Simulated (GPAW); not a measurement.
WO3:

```xyz
4
Lattice="3.8062 0.0000 0.0000 0.0000 3.8062 0.0000 0.0000 0.0000 3.8062" Properties=species:S:1:pos:R:3 pbc="T T T"
W     0.0000    0.0000    0.0000
O     1.9031    0.0000    0.0000
O     0.0000    1.9031    0.0000
O     0.0000    0.0000    1.9031
```

The cell comes from a database or a generator and needn't be the stable form of this composition.

Base run:

```yaml
Program: GPAW 26.7.0
Functional: PBEsol
Potentials_or_basis: PAW data sets generated in the run's folder for this functional
Cutoff: 800 eV
Basis: pw
k_mesh: 7 × 7 × 7
Occupations: fermi-dirac, width 0.05 eV
Spin: spin-orbit coupling, no magnetisation
```

Its results: band gap on the k mesh 0.37 eV, indirect (least direct gap 1.25 eV); pressure -1.8 GPa.

Q: The run is repeated on the same cell with these changes: spin from spin-orbit coupling, no magnetisation to no spin polarisation. What comes out?

A: Band gap on the k mesh 0.60 eV, indirect (least direct gap 1.58 eV); pressure -1.8 GPa.

Spin-orbit coupling splits the band edges, which narrows the gap.

Caveats: spin-orbit coupling was added after a scalar SCF, so levels and gaps hold it while energy, forces, pressure and moments don't (some runs); this program's spin-orbit splittings come out too wide for heavy elements (some runs); spin-orbit coupling is left out, which moves the levels of the heavy elements (some runs).

A k mesh can miss the band edges.

Run times: two timed runs behind this (PBEsol band structure; inputs of 4 atoms) needed 96 s of wall time each, on one thread of Arm Neoverse V1. The hosts were shared with other jobs.
